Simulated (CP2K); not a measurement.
## KTaO3 under changes of volume

One of the cells (12.688 Å³/atom); the others are scaled copies at fixed shape and fractional positions:

```
Ta K O
1.0
     3.98830    0.00000    0.00000
     0.00000    3.98830    0.00000
     0.00000    0.00000    3.98830
Ta K O
1 1 3
Direct
  0.00000 0.00000 0.00000
  0.50000 0.50000 0.50000
  0.00000 0.00000 0.50000
  0.00000 0.50000 0.00000
  0.50000 0.00000 0.00000
```

```yaml
Program: CP2K 2026.2
Functional: LDA
Potentials_or_basis: GTH_POTENTIALS Ta GTH-PADE-q13, K GTH-PADE-q9, O GTH-PADE-q6; TZVP-MOLOPT-PBE-GTH basis
Density_cutoff: 8163 eV
k_mesh: 7 × 7 × 7
Occupations: fermi-dirac, width 0.05 eV
Spin: no spin polarisation
```

| volume (Å³/atom) | energy over the lowest point (meV/atom) | pressure (GPa) | gap on the mesh (eV) |
| --- | --- | --- | --- |
| 11.927 | 0.00 | -53.4 | 2.57 |
| 12.180 | ? | ? | ? |
| 12.434 | 177.73 | -59.3 | 2.48 |
| 12.688 | 272.51 | -60.5 | 2.44 |
| 12.942 | 368.12 | -60.8 | 2.39 |
| 13.196 | 464.32 | -60.5 | 2.35 |
| 13.449 | 559.42 | -59.7 | 2.31 |

Problem. What does the run at 12.180 Å³/atom give?

Solution. Energy over the lowest point 87.61 meV/atom; pressure -56.7 GPa; gap on the mesh 2.52 eV.

Worked out: A Birch-Murnaghan fit of order 3 (a polynomial in V^(-2/3)) to the other rows has no minimum within the range. It gives 86.39 meV/atom at 12.180 Å³/atom, against the run's 87.61, and -dE/dV = -56.4 GPa, against -56.7. A straight line through the other rows of the gap, of slope -2.18 eV per unit of ln V, gives 2.53 eV, against the run's 2.52.

Energies are extrapolated to zero smearing.

Caveats: spin-orbit coupling is left out, which moves the levels of the heavy elements; an odd mesh through Γ misses points on the zone boundary, where band edges often lie; the basis of atomic orbitals isn't converged, which shifts pressures, moduli and gaps; the run breaks the cell's symmetry a little (some runs).

Cost: 7 timed runs behind this (LDA single point; inputs of 5 atoms) needed 42 to 86 s of wall time each (median 83 s), on 2 threads of Arm Neoverse V1. Launch command: `OMP_NUM_THREADS=2 cp2k.psmp -i ktao3_eos.inp -o ktao3_eos.out`. The hosts were shared with other jobs, which can slow a run.
